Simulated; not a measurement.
## Trial inputs on CuI

The reference input for the program (plane-wave DFT with PAW):

```yaml
crystal:
  lattice:
    - [0.0, 2.862089, 2.862089]
    - [2.862089, 0.0, 2.862089]
    - [2.862089, 2.862089, 0.0]
  atoms:
    - { symbol: Cu, position: [0.0, 0.0, 0.0], spin: 1.0 }
    - { symbol: I, position: [0.5, 0.5, 0.5] }
basis:
  ecutwfc: 420
kpoints:
  mp_grid: { grid: [4, 4, 4] }
hamiltonian:
  xc: pbe
scf:
  occupations: { method: gaussian, width: 0.1 }
  lower_state_search: "off"
output:
  forces: true
  stress: true
  eigenvalues: true
  populations: true
magnetization:
  spin_polarized: true
```

Command:

```bash
dft run input.yaml --threads 1 --pin off --max-ram 1331MiB --backend cpu --events-out ev --progress --plain --runs-dir out
```

The run converges in 15 SCF iterations on 8 irreducible k-points: pressure 0.54 GPa, no gap, cell moment 0.00 μB. It warns that the starting moments were lost.

The inputs are trials, many of them unsound on purpose. Their numbers show the effect of the settings and aren't properties of the material. Each trial's input is given as a difference from the reference's; energies are extrapolated to zero smearing where there is one, and pressure is positive in compression. Charged cells sit in a uniform background, and their pressures hang on that convention.

**Question.** Trial 1:

```diff
 crystal:
   atoms:
-    - { symbol: Cu, position: [0.0, 0.0, 0.0], spin: 1.0 }
+    - { symbol: Cu, position: [0.0, 0.0, 0.0] }
+total_charge: 2
 basis:
-  ecutwfc: 420
+  ecutwfc: 150
 hamiltonian:
+  dispersion: d3bj
 scf:
-  lower_state_search: "off"
+  max_iter: 20
 output:
-  populations: true
-magnetization:
-  spin_polarized: true
```

What does the program give?

**Answer.** The run converges in 9 SCF iterations on 8 irreducible k-points: pressure 107 GPa (with the neutralising background of the charged cell) (unreliable at so low a cutoff), no gap. It warns that the cutoff lies under the recommended one, 420 eV for these potentials.

**Question.** Trial 2:

```diff
 crystal:
   atoms:
-    - { symbol: Cu, position: [0.0, 0.0, 0.0], spin: 1.0 }
+    - { symbol: Cu, position: [0.0, 0.0, 0.0] }
 basis:
+  ecutrho_ratio: 3
 kpoints:
-  mp_grid: { grid: [4, 4, 4] }
+  mp_grid: { grid: [1, 1, 1] }
 scf:
-  lower_state_search: "off"
+  mixing: { algorithm: broyden, ndim: 4, preconditioner: ldos }
+  max_iter: 88
 output:
-  populations: true
-magnetization:
-  spin_polarized: true
```

How does this run end?

**Answer.** The run converges in 10 SCF iterations on 1 irreducible k-point: energy 4.16 eV per atom above the reference, pressure 32.03 GPa, gap on the sampled k-points 2.05 eV (the reference is a metal, so it comes from the sampling or the changed settings). It warns that the density cutoff lies under the recommended one.

**Question.** Trial 3:

```diff
 crystal:
   atoms:
-    - { symbol: Cu, position: [0.0, 0.0, 0.0], spin: 1.0 }
+    - { symbol: Cu, position: [0.0, 0.0, 0.0] }
 kpoints:
-  mp_grid: { grid: [4, 4, 4] }
+  mp_grid: { grid: [2, 2, 2], shift: [0, 0, 0.5] }
 scf:
-  lower_state_search: "off"
+  max_iter: 80
+  convergence: { dr2_threshold: "1e-7 eV" }
 output:
-  populations: true
-magnetization:
-  spin_polarized: true
```

What does the program give?

**Answer.** The run converges in 7 SCF iterations on 2 irreducible k-points: energy 19.8 meV per atom above the reference, pressure 0.51 GPa, gap on the sampled k-points 2.21 eV (the reference is a metal, so it comes from the sampling or the changed settings). It warns that the SCF threshold is loose for the stress; that the mesh lowers the symmetry.

**Question.** Trial 4:

```diff
 crystal:
   atoms:
-    - { symbol: Cu, position: [0.0, 0.0, 0.0], spin: 1.0 }
+    - { symbol: Cu, position: [0.0, 0.0, 0.0] }
+total_charge: -0.1
 scf:
-  occupations: { method: gaussian, width: 0.1 }
-  lower_state_search: "off"
+  occupations: { method: methfessel_paxton, width: "0.02 Ry" }
+  n_extra_bands: 1
 output:
-  populations: true
-magnetization:
-  spin_polarized: true
```

How does this run end?

**Answer.** The run converges in 8 SCF iterations on 8 irreducible k-points: pressure 1.26 GPa (with the neutralising background of the charged cell), no gap.

**Question.** Trial 5:

```diff
 crystal:
   atoms:
-    - { symbol: Cu, position: [0.0, 0.0, 0.0], spin: 1.0 }
+    - { symbol: Cu, position: [0.0, 0.0, 0.0] }
 basis:
+  ecutrho_ratio: 4
 hamiltonian:
+  hubbard: { sites: [{ species: Cu, l: d, u_eff: 3.6 }] }
 scf:
-  lower_state_search: "off"
 output:
-  populations: true
+  dos: { method: smearing }
-magnetization:
-  spin_polarized: true
```

How does this run end?

**Answer.** The run converges in 11 SCF iterations on 8 irreducible k-points: pressure 1.76 GPa. Under a U the state reached may not be the lowest.

**Question.** Trial 6:

```diff
 crystal:
   atoms:
-    - { symbol: Cu, position: [0.0, 0.0, 0.0], spin: 1.0 }
+    - { symbol: Cu, position: [0.0, 0.0, 0.0] }
 kpoints:
-  mp_grid: { grid: [4, 4, 4] }
+  mp_grid: { grid: [1, 1, 1], shift: [0.5, 0.5, 0] }
+  band_path: { path: [[0, 0, 0], [0.5, 0, 0], [0.5, 0.5, 0.5]], npoints: 8 }
 scf:
-  lower_state_search: "off"
 output:
-  populations: true
-magnetization:
-  spin_polarized: true
```

What happens?

**Answer.** The run converges in 9 SCF iterations on 1 irreducible k-point: energy 953 meV per atom below the reference, pressure -12.00 GPa, gap on the sampled k-points 1.21 eV (the reference is a metal, so it comes from the sampling or the changed settings).

**Question.** Trial 7:

```diff
 crystal:
   atoms:
-    - { symbol: Cu, position: [0.0, 0.0, 0.0], spin: 1.0 }
+    - { symbol: Cu, position: [0.0, 0.0, 0.0] }
 basis:
-  ecutwfc: 420
+  ecutwfc: "10 Ha"
+  ecutrho_ratio: 3
+  xc_grid: 4
 hamiltonian:
+  hubbard:
+    sites: [{ species: Cu, l: d, u_eff: 6.6 }]
+    projectors: ortho-atomic
 scf:
-  lower_state_search: "off"
+  eigensolver: { kind: davidson }
+  max_iter: 60
 output:
-  populations: true
-magnetization:
-  spin_polarized: true
```

What happens?

**Answer.** The run converges in 10 SCF iterations on 8 irreducible k-points: pressure 2.80 GPa, gap on the sampled k-points 0.59 eV (the reference is a metal, so it comes from the sampling or the changed settings). It warns that the cutoff lies under the recommended one, 420 eV for these potentials.

**Question.** Trial 8:

```diff
 crystal:
   atoms:
-    - { symbol: Cu, position: [0.0, 0.0, 0.0], spin: 1.0 }
+    - { symbol: Cu, position: [0.0, 0.0, 0.0] }
 kpoints:
-  mp_grid: { grid: [4, 4, 4] }
+  mp_grid: { grid: [6, 6, 6] }
 scf:
-  lower_state_search: "off"
 output:
-  populations: true
+  efg: {}
-magnetization:
-  spin_polarized: true
```

What does the program give?

**Answer.** The run converges in 6 SCF iterations on 16 irreducible k-points: energy 19.1 meV per atom below the reference, pressure 0.36 GPa, no gap. It warns that field gradients leave spin–orbit coupling out.

**Question.** Trial 9:

```diff
 crystal:
   atoms:
-    - { symbol: Cu, position: [0.0, 0.0, 0.0], spin: 1.0 }
+    - { symbol: Cu, position: [0.0, 0.0, 0.0], spin: 0.5 }
 basis:
-  ecutwfc: 420
+  ecutwfc: "28 Ry"
 kpoints:
-  mp_grid: { grid: [4, 4, 4] }
+  mp_grid: { grid: [2, 1, 4] }
+  band_path: { path: [VBM, CBM], npoints: 5 }
 hamiltonian:
-  xc: pbe
+  xc: lda
 scf:
+  n_extra_bands: 2
+  convergence: { dr2_threshold: "1e-3 eV" }
 magnetization:
+  magnetic_field: 1
```

What happens?

**Answer.** The run converges in 13 SCF iterations on 6 irreducible k-points: pressure 4.51 GPa, no gap, cell moment 0.21 μB (in the typed magnetic field). It warns that the cutoff lies under the recommended one, 420 eV for these potentials; that the SCF threshold is loose for the forces; that the bands leave little room for a larger moment; that the SCF threshold is loose for the stress; that the mesh lowers the symmetry.

**Question.** Trial 10:

```diff
 crystal:
   atoms:
-    - { symbol: Cu, position: [0.0, 0.0, 0.0], spin: 1.0 }
+    - { symbol: Cu, position: [0.0, 0.0, 0.0] }
+  symmetry: { detect: false }
 basis:
+  ecutrho_ratio: 5
 kpoints:
-  mp_grid: { grid: [4, 4, 4] }
+  mp_grid: { grid: [1, 4, 3] }
 hamiltonian:
-  xc: pbe
+  xc: scan
 scf:
-  lower_state_search: "off"
+  max_iter: 87
 output:
-  populations: true
-magnetization:
-  spin_polarized: true
```

How does this run end?

**Answer.** The program refuses the input:

```text
Error: YAML parse error: error: line 16 column 7: hamiltonian.xc: unknown variant `scan`, expected one of `lda`, `lda-pw`, `pw92`, `pbe`, `pbesol`, `rpbe`, `revpbe`, `blyp`, `pbe0`, `revpbe0`, `b3lyp`, `b3lyp5`, `hse06`, `wpbeh`, `hiss`, `lc_wpbe`, `cam_b3lyp`, `hf`, `r2scan` …
```

Next try, with these keys changed back:

```diff
 hamiltonian:
-  xc: scan
+  xc: pbe
```

The run converges in 7 SCF iterations on 7 irreducible k-points: energy 848 meV per atom above the reference, pressure 10.10 GPa, gap on the sampled k-points 0.65 eV (the reference is a metal, so it comes from the sampling or the changed settings).

Wall times with 2 atoms in the input, where recorded: PBE single point (7 runs), 0.64 to 2.8 s each; PBE+D3(BJ) single point, 1.4 s; PBE+U single point (2 runs), 1 to 2.3 s each; LDA single point, 16 s. They ran on one thread (processor not recorded). This isn't a like-for-like benchmark. The program was a development build.
